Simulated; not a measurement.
## CaSe: distorted cells

Method: DFT PBE, scalar-relativistic, plane waves, PAW.

Settings: cutoff 420 eV, Γ-centred mesh 6×6×6 on the computed 2-atom cell, Gaussian smearing of 0.02 eV; no spin polarisation.

Reference cell:

```
CELL_PARAMETERS angstrom
0.00000 3.30000 3.30000
3.30000 0.00000 3.30000
3.30000 3.30000 0.00000
ATOMIC_POSITIONS crystal
Ca 0.00000 0.00000 0.00000
Se 0.75000 0.75000 0.75000
```

Each variant moves atoms of this cell by the vectors given, if any (Å), and then applies a symmetric strain (tensor components, Cartesian axes). The reference cell isn't relaxed at this level. Energies are per atom at zero smearing, counted from the lowest variant. Pressure is positive in compression.

1. strain (xx yy zz yz xz xy, %) 3.30 3.30 3.30 0.00 0.00 0.00
2. no strain; moves: Se2 (0.000, 0.375, 0.000)
3. strain (xx yy zz yz xz xy, %) 1.09 1.09 1.09 -1.00 1.00 -1.00; moves: Ca1 (-0.035, 0.035, -0.035); Se2 (0.035, -0.035, 0.035)
4. strain (xx yy zz yz xz xy, %) 4.24 3.82 5.53 -0.30 -0.64 0.83; moves: Ca1 (-0.013, -0.008, 0.058); Se2 (0.013, 0.008, -0.058)
5. strain (xx yy zz yz xz xy, %) -3.42 -3.78 -3.50 -0.51 0.14 -1.00; moves: Ca1 (-0.009, 0.015, 0.024); Se2 (0.009, -0.015, -0.024)
6. strain (xx yy zz yz xz xy, %) -0.03 -0.03 -0.03 0.00 0.00 0.00

| result | ΔE (meV/atom) | P (GPa) | largest force (eV/Å) | gap on mesh (eV) |
| --- | --- | --- | --- | --- |
| A | 75.6 | -3.21 | 0.32 | 2.68 |
| B | 0.0 | -0.14 | 0.00 | 3.15 |
| C | 127.6 | 1.31 | 1.33 | 2.88 |
| D | 35.7 | -2.72 | 0.00 | 2.86 |
| E | 45.7 | 4.18 | 0.28 | 3.43 |
| F | 25.7 | -0.79 | 0.42 | 3.02 |

Q: Which variant gave which result?

A: A is 4, B is 6, C is 2, D is 1, E is 5, F is 3.

This zinc-blende form isn't the usual stable structure of the compound.

Cost: 6 timed runs behind this (PBE single point; inputs of 2 atoms) took 4.4 to 26 s of wall time each (median 8.1 s), on one thread (processor not recorded). Launch command: `dft run input.yaml --threads 1 --pin off --max-ram 1331MiB --backend cpu --events-out ev --progress --plain --runs-dir out`. The program was a development build.
